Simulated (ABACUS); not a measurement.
Crystal: NiPt.

```
CELL_PARAMETERS angstrom
2.70994 0.00000 0.00000
0.00000 2.70994 0.00000
0.00000 0.00000 3.57832
ATOMIC_POSITIONS crystal
Pt 0.00000 0.00000 0.00000
Ni 0.50000 0.50000 0.50000
```

The cell comes from a database or a generator and needn't be the stable form of this composition.

* Program: ABACUS 3.10.1
* Task: single point
* Functional: PBE
* Potentials or basis: PseudoDojo NC SR 0.4.1 PBE standard
* Cutoff: 1333 eV
* Density cutoff: 5333 eV
* Basis: plane waves
* k mesh: 10 × 10 × 8
* Occupations: fermi-dirac, width 0.05 eV
* Spin: collinear spin, ferromagnetic start
* Starting moments: [0.0, 1.0] μB

On this cell: pressure 4.6 GPa; largest force under 0.003 eV/Å; net moment -1.13 μB per cell; band gap on the k mesh none (metal or under the smearing width).

The same run follows on a disturbed copy (atoms moved at random, drawn with an rms of 0.05 Å):

```
CELL_PARAMETERS angstrom
2.70994 0.00000 0.00000
0.00000 2.70994 0.00000
0.00000 0.00000 3.57832
ATOMIC_POSITIONS crystal
Pt 0.99426 0.01155 0.00993
Ni 0.49430 0.49069 0.50927
```

Task: What does the disturbed cell give?

Result: The energy (extrapolated to zero smearing) moves by +4.5 meV/atom; pressure 4.9 GPa; largest force 0.314 eV/Å; net moment -1.13 μB per cell; band gap on the k mesh none (metal or under the smearing width).

Forces on the atoms (eV/Å):
```
Pt   0.001 -0.313 -0.023
Ni  -0.001  0.313  0.023
```

Stress tensor (GPa, compression positive):
```
4.77 0.00 0.00
0.00 4.60 0.02
0.00 0.02 5.21
```

Run times: of two timed runs behind this (PBE single point; inputs of 2 atoms), the shorter took 61 s of wall time and the longer 3.8 min, on 4 MPI ranks of AMD EPYC 7B13 (Zen 3). Launch command: `OMP_NUM_THREADS=1 mpirun -np 4 abacus > log`. The hosts were shared with other jobs.
